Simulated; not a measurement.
The calculation used an electronic-structure code, DFT PBE, scalar-relativistic, plane waves, PAW. All cells share a 420 eV cutoff and Γ-centred k meshes spaced at most about 0.3 Å⁻¹ (about 0.25 or finer for metals, 2π included). Spin is collinear in cells that carry moments; the others ran without spin or lost their moments.

Each guess is relaxed in cell and atoms at zero pressure, on a coarse mesh first where it starts far from rest and then on a converged one. The steps can't lower the symmetry of the start, but it can rise. Energies are static (0 K, no zero-point motion).

Two unrelaxed guesses for FeSi:

A. (collinear spin from parallel moments)

```xyz
4
Lattice="0.0000 3.1123 3.1123 3.1123 0.0000 3.1123 3.1123 3.1123 0.0000" Properties=species:S:1:pos:R:3 pbc="T T T"
Fe    4.6684    4.6684    4.6684
Fe    3.1123    3.1123    3.1123
Si    1.5561    1.5561    1.5561
Si    0.0000    0.0000    0.0000
```

B. (collinear spin from parallel moments)

```xyz
2
Lattice="3.1311 0.0000 0.0000 0.0000 3.1311 0.0000 0.0000 0.0000 3.1311" Properties=species:S:1:pos:R:3 pbc="T T T"
Fe    0.0000    0.0000    0.0000
Si    1.5656    1.5656    1.5656
```

Task: Where do they end, and which end is lower?

Result: B ends lower, by 0.54 eV/atom. A: Fd-3m at 15.1 Å³/atom → Fd-3m (NaTl (B32) type) at 11.8 Å³/atom; B: Pm-3m at 15.3 Å³/atom → Pm-3m (caesium chloride type) at 10.5 Å³/atom. Counting Si atoms around Fe (those within 1.25 times the shortest such distance or 1.15 times the sum of covalent radii, 1.27 where that leaves under three; a plus sign parts nearer from farther groups), the end of A has Fe 4+6 and the end of B has Fe 8. The end of A holds Si–Si bonds in all directions (shortest 2.48 Å); in the end of B the shortest Si–Si distance is 2.76 Å, near bonding range too. End of A. Conventional cell: a = 5.735 Å. Around Si lie 4 Fe at 2.48 Å, 4 Si at 2.48 Å and 6 Fe at 2.87 Å; Fe has 4 Fe at 2.48 Å, 4 Si at 2.48 Å and 6 Si at 2.87 Å. End of B. Conventional cell: a = 2.759 Å. Around Fe lie 8 Si at 2.39 Å and 6 Fe at 2.76 Å; around Si lie 8 Fe at 2.39 Å and 6 Si at 2.76 Å.

Ends held by symmetry can be saddle points. Neither end is the lowest form computed: that has the FeSi (B20) type, space group P2_13 (No. 198), is reached from a measured cell (COD) and lies 27 meV/atom below the better end. A magnetic state wasn't ruled out in cells without spin, among them Pm-3m. The magnetic state reached may not be the lowest. Some types were kept out of the candidates beforehand, so the set may lack a known form.
